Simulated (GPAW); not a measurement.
**InCo3N in GPAW: the effect of functional**

InCo3N:

```xyz
5
Lattice="3.8271 0.0000 0.0000 0.0000 3.8271 0.0000 0.0000 0.0000 3.8271" Properties=species:S:1:pos:R:3 pbc="T T T"
In    0.0000    0.0000    0.0000
Co    0.0000    1.9136    1.9136
Co    1.9136    0.0000    1.9136
Co    1.9136    1.9136    0.0000
N     1.9136    1.9136    1.9136
```

The cell comes from a database or a generator and needn't be the stable form of this composition.

Alike in all runs:

- Program: GPAW 26.7.0
- Task: band structure
- Cutoff: 800 eV
- Basis: pw
- k mesh: 5 × 5 × 5
- Occupations: fermi-dirac, width 0.05 eV
- Spin: collinear spin, ferromagnetic start
- Starting moments: [0.0, 2.0, 2.0, 2.0, 0.0] μB

```csv
functional,potentials or basis,pressure (GPa),moment (μB)
LDA,the program's PAW data sets (release 1.2.1) made for this functional,-12.9,2.30
PBE,GPAW PAW data sets (gpaw-data 1.2.1),4.0,2.78
PBEsol,PAW data sets generated in the run's folder for this functional,-5.2,2.61
RPBE,the program's PAW data sets (release 1.2.1) made for this functional,9.6,2.90
revPBE,the program's PAW data sets (release 1.2.1) made for this functional,?,?
BLYP,PAW data sets generated in the run's folder for this functional,12.9,2.63
r2SCAN,GPAW PAW data sets (gpaw-data 1.2.1),0.2,3.34
```

Task: What does the run with functional revPBE give?

Result: Pressure 8.1 GPa; moment 2.87 μB.

Caveats: the PAW data sets were made with another functional, which shifts forces and pressure a little (some runs).

Wall times with 5 atoms in the input: PBE band structure, 3.6 min; PBEsol band structure, 3.7 min; revPBE band structure, 3.7 min; RPBE band structure, 3.7 min; LDA band structure, 4 min; BLYP band structure, 4.4 min; r2SCAN band structure, 8.6 min. They ran on one thread of Arm Neoverse V2. The times give a sense of scale, and aren't a controlled comparison. The hosts were shared with other jobs.
